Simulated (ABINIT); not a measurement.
Crystal: YbAs.

```
Yb As
1.0
     0.00000    2.84900    2.84900
     2.84900    0.00000    2.84900
     2.84900    2.84900    0.00000
Yb As
1 1
Cartesian
  0.0000 0.0000 0.0000
  2.8490 2.8490 2.8490
```

Base run:

```yaml
Program: ABINIT 10.8.3 (patched build)
Functional: PBEsol
Potentials_or_basis: JTH PAW PBE v2.0
Cutoff: 680 eV
k_mesh: 6 × 6 × 6
Occupations: fermi-dirac, width 0.05 eV
Spin: collinear spin, ferromagnetic start
Starting_moments: "[1.0, 0.0] μB"
```

Its results: band gap on the k mesh none (metal or under the smearing width); pressure 0.8 GPa; net moment 0.00 μB per cell.

Question: After a change of settings the same cell gave: band gap on the k mesh none (metal or under the smearing width); pressure 1.3 GPa; net moment 0.00 μB per cell. Which change was it?
A. functional from PBEsol to LDA; potentials or basis from JTH PAW PBE v2.0 to JTH PAW LDA v2.0
B. k mesh from 6 × 6 × 6 to 3 × 3 × 3
C. functional from PBEsol to PBE
D. functional from PBEsol to PBE; k mesh from 6 × 6 × 6 to 3 × 3 × 3

Answer: B.

Caveats: some runs use coarse meshes; small starting moments can end in a higher magnetic state in this program; the PAW data sets were made with another functional, which shifts forces and pressure a little; spin-orbit coupling is left out, which moves the levels of the heavy elements; without U or exact exchange the f levels are misplaced, which can close gaps and shift moments and volumes.

Wall time of the runs with 2 atoms in the input: PBE single point (3 runs), 37 s to 3 min each; LDA single point, 2.3 min; PBEsol single point (3 runs), 73 s to 3.2 min each. They ran on one thread of Arm Neoverse V1. Launch command: `abinit run.abi > log 2>&1`. The times give a sense of scale, and aren't a controlled comparison. The hosts were shared with other jobs, which can slow a run.
